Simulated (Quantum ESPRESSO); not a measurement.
# CaF2 (Fluorite) (P1) in Quantum ESPRESSO: convergence with smearing width

Aim: find how far smearing width must go before the results for CaF2 (Fluorite) settle, at PBE. This setting moves, with any that are tied to it; all else stays.

Everything below comes from runs of Quantum ESPRESSO 7.5. Logs are shortened: lines on timing, memory, paths and dates and some standing lists are left out, and cuts for length are marked.

## Step 1: The cell of the first run

The typed cell holds 3 atoms: a = 3.862 Å, b = 3.862 Å, c = 3.862 Å, α = 60.00°, β = 60.00°, γ = 60.00°.

The cell isn't the ideal one: atoms moved at random, drawn with an rms of 0.02 Å.

## Step 2: With smearing width 0.5 eV

The input, pw.in:

```
&CONTROL
  calculation = 'scf'
  prefix = 'pwscf'
  outdir = './tmp'
  pseudo_dir = './pseudo'
  tprnfor = .true.
  tstress = .true.
  disk_io = 'nowf'
/
&SYSTEM
  ibrav = 0
  nat = 3
  ntyp = 2
  ecutwfc = 70
  nbnd = 19
  occupations = 'smearing'
  smearing = 'mv'
  degauss = 0.03674932
/
&ELECTRONS
  conv_thr = 6d-10
  electron_maxstep = 120
  mixing_beta = 0.5
/
ATOMIC_SPECIES
Ca    40.0780 20_Ca_10_2.3_2.7_pbe_n_v1.0.upf
F     18.9984 09_F_7_1.5_1.5_pbe_n_v1.0.upf
CELL_PARAMETERS angstrom
   0.0000000000    2.7310000000    2.7310000000
   2.7310000000    0.0000000000    2.7310000000
   2.7310000000    2.7310000000    0.0000000000
ATOMIC_POSITIONS crystal
Ca    -0.0055320000    0.0011720000    0.0040480000
F      0.7481310000    0.7526110000    0.7527130000
F      0.2539390000    0.2471740000    0.2501280000
K_POINTS automatic
7 7 7 0 0 0
```

Potentials or basis: SPMS 1.0 PBE.

On the command line:

```bash
OMP_NUM_THREADS=1 pw.x -in pw.in > pw.out
```

Wall time 2.3 min (1 thread of Arm Neoverse V1, shared host); peak memory 0.18 GiB.

Results:

| Quantity | Value |
| --- | --- |
| Free energy | -2403.1400 eV |
| Largest force | 0.124 eV/Å |
| Band gap on the k mesh | 7.36 eV, indirect (least direct gap 7.59 eV) |

## Step 3: With smearing width 0.3 eV

pw.in: that of step 2 with these lines changed.

```diff
@@ -17,3 +17,3 @@
   smearing = 'mv'
-  degauss = 0.03674932
+  degauss = 0.02204959
 /
```

Potentials or basis: SPMS 1.0 PBE.

On the command line:

```bash
OMP_NUM_THREADS=1 pw.x -in pw.in > pw.out
```

It took 2.3 min on 1 thread of Arm Neoverse V1, shared host; peak memory 0.18 GiB.

Results:

- Free energy: -2403.1400 eV
- Largest force: 0.124 eV/Å
- Band gap on the k mesh: 7.36 eV, indirect (least direct gap 7.59 eV)

## Step 4: With smearing width 0.2 eV

pw.in: that of step 3 with these lines changed.

```diff
@@ -17,3 +17,3 @@
   smearing = 'mv'
-  degauss = 0.02204959
+  degauss = 0.01469973
 /
```

On the command line:

```bash
OMP_NUM_THREADS=1 pw.x -in pw.in > pw.out
```

It took 2.3 min on 1 thread of Arm Neoverse V1, shared host; peak memory 0.18 GiB.

What came out:

| Quantity | Value |
| --- | --- |
| Free energy | -2403.1400 eV |
| Largest force | 0.124 eV/Å |
| Band gap on the k mesh | 7.36 eV, indirect (least direct gap 7.59 eV) |

## Step 5: With smearing width 0.136 eV

pw.in: that of step 4 with these lines changed.

```diff
@@ -17,3 +17,3 @@
   smearing = 'mv'
-  degauss = 0.01469973
+  degauss = 0.00999582
 /
```

On the command line:

```bash
OMP_NUM_THREADS=1 pw.x -in pw.in > pw.out
```

It took 2.3 min on 1 thread of Arm Neoverse V1, shared host; peak memory 0.18 GiB.

What came out:

```
Free energy            : -2403.1400 eV
Largest force          : 0.124 eV/Å
Band gap on the k mesh : 7.36 eV, indirect (least direct gap 7.59 eV)
```

## Step 6: With smearing width 0.1 eV

pw.in: that of step 5 with these lines changed.

```diff
@@ -17,3 +17,3 @@
   smearing = 'mv'
-  degauss = 0.00999582
+  degauss = 0.00734986
 /
```

Potentials or basis: SPMS 1.0 PBE.

On the command line:

```bash
OMP_NUM_THREADS=1 pw.x -in pw.in > pw.out
```

Wall time 2.3 min (1 thread of Arm Neoverse V1, shared host); peak memory 0.18 GiB.

The run converged. Its results:

* Free energy: -2403.1400 eV
* Largest force: 0.124 eV/Å
* Band gap on the k mesh: 7.36 eV, indirect (least direct gap 7.59 eV)

## Step 7: With smearing width 0.05 eV

pw.in: that of step 6 with these lines changed.

```diff
@@ -17,3 +17,3 @@
   smearing = 'mv'
-  degauss = 0.00734986
+  degauss = 0.00367493
 /
```

On the command line:

```bash
OMP_NUM_THREADS=1 pw.x -in pw.in > pw.out
```

Wall time 2.3 min (1 thread of Arm Neoverse V1, shared host); peak memory 0.18 GiB.

The run converged. Its results:

```
Free energy            : -2403.1400 eV
Largest force          : 0.124 eV/Å
Band gap on the k mesh : 7.36 eV, indirect (least direct gap 7.59 eV)
```

## Step 8: With smearing width 0.025 eV

pw.in: that of step 7 with these lines changed.

```diff
@@ -17,3 +17,3 @@
   smearing = 'mv'
-  degauss = 0.00367493
+  degauss = 0.00183747
 /
```

On the command line:

```bash
OMP_NUM_THREADS=1 pw.x -in pw.in > pw.out
```

Run time: 2.3 min. Hardware: 1 thread of Arm Neoverse V1, shared host; peak memory 0.18 GiB.

Results (log left out):

- Free energy: -2403.1400 eV
- Largest force: 0.124 eV/Å
- Band gap on the k mesh: 7.36 eV, indirect (least direct gap 7.59 eV)

## Step 9: With smearing width 0.01 eV

pw.in: that of step 8 with these lines changed.

```diff
@@ -17,3 +17,3 @@
   smearing = 'mv'
-  degauss = 0.00183747
+  degauss = 0.00073499
 /
```

Potentials or basis: SPMS 1.0 PBE.

On the command line:

```bash
OMP_NUM_THREADS=1 pw.x -in pw.in > pw.out
```

pw.out:

```text
This program is part of the open-source Quantum ESPRESSO suite
     for quantum simulation of materials; please cite
[... 6 lines left out ...]
     --------------------
     sticks:   dense  smooth     PW     G-vecs:    dense   smooth      PW
     Sum        1039    1039    313                21883    21883    3527

     Using Slab Decomposition

     bravais-lattice index     =            0
     lattice parameter (alat)  =       7.2985  a.u.
     unit-cell volume          =     274.9107 (a.u.)^3
     number of atoms/cell      =            3
     number of atomic types    =            2
     number of electrons       =        24.00
     number of Kohn-Sham states=           19
     kinetic-energy cutoff     =      70.0000  Ry
     charge density cutoff     =     280.0000  Ry
     scf convergence threshold =      6.0E-10
     mixing beta               =       0.5000
     number of iterations used =            8  plain     mixing
     Exchange-correlation= PBE
                           (   1   4   3   4   0   0   0)

     celldm(1)=   7.298533  celldm(2)=   0.000000  celldm(3)=   0.000000
     celldm(4)=   0.000000  celldm(5)=   0.000000  celldm(6)=   0.000000

     crystal axes: (cart. coord. in units of alat)
               a(1) = (   0.000000   0.707107   0.707107 )
               a(2) = (   0.707107   0.000000   0.707107 )
               a(3) = (   0.707107   0.707107   0.000000 )

     reciprocal axes: (cart. coord. in units 2 pi/alat)
               b(1) = ( -0.707107  0.707107  0.707107 )
               b(2) = (  0.707107 -0.707107  0.707107 )
               b(3) = (  0.707107  0.707107 -0.707107 )

     PseudoPot. # 1 for Ca read from file:
     20_Ca_10_2.3_2.7_pbe_n_v1.0.upf
     Pseudo is Norm-conserving + core correction, Zval = 10.0
     Generated using ONCVPSP code by D. R. Hamann
     Using radial grid of 1752 points,  6 beta functions with:
                l(1) =   0
                l(2) =   0
                l(3) =   1
                l(4) =   1
                l(5) =   2
                l(6) =   2

     PseudoPot. # 2 for F  read from file:
     09_F_7_1.5_1.5_pbe_n_v1.0.upf
     Pseudo is Norm-conserving + core correction, Zval =  7.0
     Generated using ONCVPSP code by D. R. Hamann
     Using radial grid of  834 points,  5 beta functions with:
                l(1) =   0
                l(2) =   0
                l(3) =   1
                l(4) =   1
                l(5) =   2

     atomic species   valence    mass     pseudopotential
     Ca               10.00    40.07800     Ca( 1.00)
     F                 7.00    18.99840     F ( 1.00)

     No symmetry found

   Cartesian axes

     site n.     atom                  positions (alat units)
         1        Ca     tau(   1) = (   0.0036911  -0.0010493  -0.0030830  )
         2        F      tau(   2) = (   1.0644248   1.0612570   1.0611848  )
         3        F      tau(   3) = (   0.3516456   0.3564292   0.3543404  )

     number of k points=   172  Marzari-Vanderbilt smearing, width (Ry)=  0.0007

     Number of k-points >= 100: set verbosity='high' to print them.

     Dense  grid:    21883 G-vectors     FFT dimensions: (  40,  40,  40)

     Initial potential from superposition of free atoms

     starting charge      23.9951, renormalised to      24.0000
     Starting wfcs are   13 randomized atomic wfcs +    6 random wfcs

     Self-consistent Calculation

     iteration #  1     ecut=    70.00 Ry     beta= 0.50
     Davidson diagonalization with overlap
     ethr =  1.00E-02,  avg # of iterations =  7.1

     total energy              =    -176.53346686 Ry
     estimated scf accuracy    <       0.31748015 Ry

     iteration #  2     ecut=    70.00 Ry     beta= 0.50
     Davidson diagonalization with overlap
     ethr =  1.32E-03,  avg # of iterations =  2.1

     total energy              =    -176.61877539 Ry
     estimated scf accuracy    <       0.04638014 Ry

     iteration #  3     ecut=    70.00 Ry     beta= 0.50
     Davidson diagonalization with overlap
     ethr =  1.93E-04,  avg # of iterations =  2.3

     total energy              =    -176.62721241 Ry
     estimated scf accuracy    <       0.00421932 Ry

     iteration #  4     ecut=    70.00 Ry     beta= 0.50
     Davidson diagonalization with overlap
     ethr =  1.76E-05,  avg # of iterations =  2.4

     total energy              =    -176.62752389 Ry
     estimated scf accuracy    <       0.00006003 Ry

     iteration #  5     ecut=    70.00 Ry     beta= 0.50
     Davidson diagonalization with overlap
     ethr =  2.50E-07,  avg # of iterations =  3.1

     total energy              =    -176.62753084 Ry
     estimated scf accuracy    <       0.00001158 Ry

     iteration #  6     ecut=    70.00 Ry     beta= 0.50
     Davidson diagonalization with overlap
     ethr =  4.82E-08,  avg # of iterations =  2.0

     total energy              =    -176.62753308 Ry
     estimated scf accuracy    <       0.00000696 Ry

     iteration #  7     ecut=    70.00 Ry     beta= 0.50
     Davidson diagonalization with overlap
     ethr =  2.90E-08,  avg # of iterations =  2.0

     total energy              =    -176.62753388 Ry
     estimated scf accuracy    <       0.00000014 Ry

     iteration #  8     ecut=    70.00 Ry     beta= 0.50
     Davidson diagonalization with overlap
     ethr =  5.96E-10,  avg # of iterations =  2.0

     total energy              =    -176.62753391 Ry
     estimated scf accuracy    <          2.2E-09 Ry

     iteration #  9     ecut=    70.00 Ry     beta= 0.50
     Davidson diagonalization with overlap
     ethr =  9.33E-12,  avg # of iterations =  2.0

     total energy              =    -176.62753391 Ry
     estimated scf accuracy    <          1.1E-09 Ry

     iteration # 10     ecut=    70.00 Ry     beta= 0.50
     Davidson diagonalization with overlap
     ethr =  4.56E-12,  avg # of iterations =  2.0

     End of self-consistent calculation

     Number of k-points >= 100: set verbosity='high' to print the bands.

     the Fermi energy is     7.1623 ev

!    total energy              =    -176.62753391 Ry
     estimated scf accuracy    <          1.1E-10 Ry
     smearing contrib. (-TS)   =       0.00000000 Ry
     internal energy E=F+TS    =    -176.62753391 Ry

     The total energy is F=E-TS. E is the sum of the following terms:
     one-electron contribution =     -64.16503604 Ry
     hartree contribution      =      44.79276798 Ry
     xc contribution           =     -37.20930525 Ry
     ewald contribution        =    -120.04596060 Ry

     convergence has been achieved in  10 iterations

     Forces acting on atoms (cartesian axes, Ry/au):

     atom    1 type  1   force =    -0.00185198    0.00193563    0.00255657
     atom    2 type  2   force =    -0.00215251    0.00030611   -0.00106954
     atom    3 type  2   force =     0.00400449   -0.00224174   -0.00148703

     Total force =     0.006546     Total SCF correction =     0.000001

     Computing stress (Cartesian axis) and pressure

          total   stress  (Ry/bohr**3)                   (kbar)     P=       11.20
   0.00007670  -0.00000133  -0.00000673           11.28       -0.20       -0.99
  -0.00000133   0.00007595   0.00001554           -0.20       11.17        2.29
  -0.00000673   0.00001554   0.00007567           -0.99        2.29       11.13

=------------------------------------------------------------------------------=
   JOB DONE.
=------------------------------------------------------------------------------=
```

It took 2.3 min on 1 thread of Arm Neoverse V1, shared host; peak memory 0.18 GiB.

Results:

| Item | Value |
| --- | --- |
| Free energy | -2403.1400 eV |
| Largest force | 0.124 eV/Å |
| Band gap on the k mesh | 7.36 eV, indirect (least direct gap 7.59 eV) |

## Step 10: Summary

```csv
smearing width,"energy less the tightest run, at zero smearing (meV/atom)",SCF cycles,CPU time (s),peak memory (GiB)
0.5 eV,0.00,10,140,0.18
0.3 eV,0.00,10,140,0.18
0.2 eV,0.00,10,140,0.18
0.136 eV,0.00,10,140,0.18
0.1 eV,0.00,10,140,0.18
0.05 eV,0.00,10,140,0.18
0.025 eV,0.00,10,140,0.18
0.01 eV,0.00,10,140,0.18
```

Against the tightest run, the energy stays within 1 meV/atom from 0.5 eV on. The tightest run that finished is the yardstick and may itself not be fully converged.

Caveats: this smearing can shift energies of a crystal with a gap; an odd mesh through Γ misses points on the zone boundary, where band edges often lie.
